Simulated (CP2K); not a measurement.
Runs of CP2K 2026.2 on BaC2. The structure is tetragonal, space group I4/mmm (No. 139). Conventional cell: a = 4.407 Å, b = 4.407 Å, c = 7.269 Å, α = 90.00°, β = 90.00°, γ = 90.00°. Ba (site symmetry 4/mmm) has 10 C at 3.00 to 3.18 Å as nearest neighbours. C (site symmetry 4mm) is surrounded by 1 C at 1.26 Å. The cell comes from a database or a generator and needn't be the stable form of this composition.

```csv
task,level,potentials or basis,smearing,EPS_DEFAULT,NGRIDS,points a segment of the path (NPOINTS),bands added on the path,CUTOFF of the grids,gap on the mesh (eV),pressure (GPa),largest force (eV/Å)
band structure,PBEsol,"POTENTIAL_UZH Ba GTH-PBE-q10, C GTH-PBE-q4; TZVP-MOLOPT-PBE-GTH basis",fermi-dirac 0.1 eV,1.0E-9,4,8,2,450 Ry,1.52,-1.3,0.35
band structure,LDA,"GTH_POTENTIALS Ba GTH-PADE-q10, C GTH-PADE-q4; TZVP-MOLOPT-PBE-GTH basis",fermi-dirac 0.1 eV,1.0E-9,4,8,4,450 Ry,1.53,-3.9,0.54
band structure,TB-mBJ,"POTENTIAL_UZH Ba GTH-PBE-q10, C GTH-PBE-q4; TZVP-MOLOPT-PBE-GTH basis",fermi-dirac 0.05 eV,1.0E-9,4,8,6,675 Ry,2.16,-,-
band structure,r2SCAN,"POTENTIAL_UZH Ba GTH-SCAN-q10, C GTH-SCAN-q4; TZVP-MOLOPT-SCAN-GTH basis",fermi-dirac 0.05 eV,1.0E-9,5,6,2,675 Ry,(b),-0.5,(a)
single point,PBEsol,"POTENTIAL_UZH Ba GTH-PBE-q10, C GTH-PBE-q4; TZVP-MOLOPT-PBE-GTH basis",fermi-dirac 0.05 eV,1.0E-10,5,-,-,450 Ry,1.52,-1.3,0.35
```

Alike in all rows: no spin polarisation; cell as given; k mesh 9 × 9 × 9.

Q: Fill in the values left out.

A: (a) 0.78; (b) 1.98.

Caveats: spin-orbit coupling is left out, which moves the levels of the heavy elements; the basis of atomic orbitals isn't converged, which shifts pressures, moduli and gaps; the potentials were made for another functional, which shifts forces and pressure (some runs); this is a model potential without an energy functional, so only levels have meaning (some runs); an odd mesh through Γ misses points on the zone boundary, where band edges often lie (some runs).

A k mesh can miss the band edges, and the runs leave out spin-orbit coupling on Ba.

Wall-clock times with 3 atoms in the input: r2SCAN band structure, 84 s; LDA band structure, 1.7 min; PBEsol band structure, 1.7 min; PBEsol single point, 1.9 min; TB-mBJ band structure, 5.3 min. They ran on one thread of Arm Neoverse V1 or Arm Neoverse V2. Launch command of the longest: `OMP_NUM_THREADS=1 cp2k.psmp -i bac2_bands.inp -o bac2_bands.out`. This isn't a like-for-like benchmark. The hosts were shared with other jobs, which can slow a run.
